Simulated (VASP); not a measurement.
Crystal: PbF4.

```
CELL_PARAMETERS angstrom
-2.12350 2.12350 4.01500
2.12350 -2.12350 4.01500
2.12350 2.12350 -4.01500
ATOMIC_POSITIONS crystal
Pb 0.00000 0.00000 0.00000
F 0.00000 0.50000 0.50000
F 0.50000 0.00000 0.50000
F 0.75500 0.75500 0.00000
F 0.24500 0.24500 0.00000
```

- Program: VASP 6.6.1
- Task: single point
- Functional: PBE
- Potentials or basis: VASP PAW PBE potentials, release 64 (Pb_d, F)
- Cutoff: 520 eV
- k mesh: 9 × 9 × 9
- Occupations: fermi-dirac, width 0.05 eV
- Spin: no spin polarisation

On this cell: pressure 7.7 GPa; largest force 0.669 eV/Å; band gap on the k mesh 2.19 eV, indirect (least direct gap 2.41 eV).

The same run follows on a disturbed copy (atoms moved at random, drawn with an rms of 0.05 Å):

```
Pb F
1.0
    -2.12350    2.12350    4.01500
     2.12350   -2.12350    4.01500
     2.12350    2.12350   -4.01500
Pb F
1 4
Direct
  0.99354 0.99187 0.00142
  0.99657 0.50419 0.50209
  0.47826 0.99746 0.48229
  0.75883 0.75200 0.00810
  0.24145 0.25458 0.00338
```

Question: What changes?

Answer: The energy moves by +21.5 meV/atom; pressure 7.4 GPa; largest force 2.441 eV/Å; band gap on the k mesh 1.96 eV, indirect (least direct gap 2.14 eV).

Forces on the atoms (eV/Å):
```
Pb   0.298 -1.287  2.053
F   -0.325 -0.077  0.027
F    0.025  1.547  0.065
F    0.045 -0.149 -1.512
F   -0.043 -0.034 -0.633
```

Stress tensor (GPa, compression positive):
```
 7.61  0.02 -0.21
 0.02  9.21  0.25
-0.21  0.25  5.39
```

Caveats: spin-orbit coupling is left out, which as a rule narrows the gap of such compounds by several tenths of an eV; an odd mesh through Γ misses points on the zone boundary, where band edges often lie.

Cost: of two timed runs behind this (PBE single point; inputs of 5 atoms), the shorter took 3.2 min of wall time and the longer 15 min, on one MPI rank of Intel Xeon Platinum 8488C (Sapphire Rapids). Launch command: `mpirun -np 1 vasp_std > vasp.out`. The hosts were shared with other jobs, which can slow a run.
